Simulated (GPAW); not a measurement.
TaN:

```
Ta N
1.0
     0.00000    2.21132    2.21132
     2.21132    0.00000    2.21132
     2.21132    2.21132    0.00000
Ta N
1 1
Direct
  0.50000 0.50000 0.50000
  0.00000 0.00000 0.00000
```

The cell comes from a database or a generator and needn't be the stable form of this composition.

```yaml
Program: GPAW 26.7.0
Task: relaxation of cell and atoms
Functional: PBEsol
Dispersion: D3(BJ)+ATM
Potentials_or_basis: PAW data sets generated in the run's folder for this functional
Cutoff: 800 eV
Basis: pw
k_mesh: 10 × 10 × 10
Occupations: fermi-dirac, width 0.05 eV
Spin: no spin polarisation
```

At the start: pressure -16.5 GPa; volume 10.81 Å³/atom.

Task: How do energy, volume and symmetry change on relaxing?

Result: Over 4 steps the energy falls by 25.7 meV/atom and the volume is 10.30 Å³/atom (-4.8 %); space group Fm-3m (No. 225, to 0.05 Å).

The path:
```tsv
step	energy change (eV)	largest force (eV/Å)	pressure (GPa)	volume (Å³)
1	0.0000	0.0000	-16.48	21.63
2	-0.0386	0.0000	-8.92	21.12
3	-0.0513	0.0000	0.59	20.56
4	-0.0515	0.0000	-0.02	20.59
```

Final structure:
```
Ta N
1.0
     0.00000    2.17555    2.17555
     2.17555    0.00000    2.17555
     2.17555    2.17555    0.00000
Ta N
1 1
Direct
  0.50000 0.50000 0.50000
  0.00000 0.00000 0.00000
```

Caveat: the real-space grid changes only in steps as the cell moves; pairwise dispersion overbinds metals, which lowers pressure and volume.

Time and hardware: the GPAW run behind this (2 atoms in its input) took 92 s on one thread of Arm Neoverse V1. The host was shared, so the time is rough.
